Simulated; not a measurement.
A 3-atom cell of MgBr2 started from a crystallographic database was relaxed with 3 functionals in a PAW code, cell and atoms free, the symmetry of the start kept (meshes: PBE-D3(BJ) 12×12×4, r2SCAN+rVV10 12×12×4, PBE-D4 12×12×4). Spin-unpolarised throughout; all numbers are computed.

The r2SCAN+rVV10 result:
```cif
data_structure
_symmetry_space_group_name_H-M 'P-3m1'
_symmetry_Int_Tables_number 164
_cell_length_a 3.8272
_cell_length_b 3.8272
_cell_length_c 6.2705
_cell_angle_alpha 90.000
_cell_angle_beta 90.000
_cell_angle_gamma 120.000
_cell_volume 79.54
loop_
_atom_site_label
_atom_site_type_symbol
_atom_site_symmetry_multiplicity
_atom_site_Wyckoff_symbol
_atom_site_fract_x
_atom_site_fract_y
_atom_site_fract_z
_atom_site_occupancy
Mg1 Mg 1 a 0.00000 0.00000 0.00000 1
Br1 Br 2 d 0.33333 0.66667 0.23920 1
```

It is trigonal, P-3m1 (No. 164); a = 3.827 Å, c = 6.270 Å in the conventional setting, 26.51 Å³ an atom. Mg is surrounded by 6 Br at 2.67 Å; Br is surrounded by 3 Mg at 2.67 Å.

Problem. How does the cell change with PBE-D4?

Solution. a = 3.831 Å, c = 6.313 Å; the volume differs by +0.9 % from r2SCAN+rVV10's. Around Mg lie 6 Br at 2.68 Å; around Br lie 3 Mg at 2.68 Å.

Problem. How does the cell change with PBE-D3(BJ)?

Solution. a = 3.820 Å, c = 6.277 Å; the volume differs by -0.3 % from r2SCAN+rVV10's. Mg has 6 Br at 2.67 Å; Br has 3 Mg at 2.67 Å.

Wall times with 3 atoms in the input: PBE band structure, 1.8 s; PBE-D4 relaxation, 5.3 s; PBE-D3(BJ) relaxation, 6.5 s; r2SCAN+rVV10 relaxation, 16 s. They ran on 2 threads (processor not recorded). Launch command: `dft run input.yaml --threads 2 --pin off --max-ram 2211MiB --backend cpu --events-out ev --progress --plain --runs-dir out`. This isn't a like-for-like benchmark. The program was a development build.
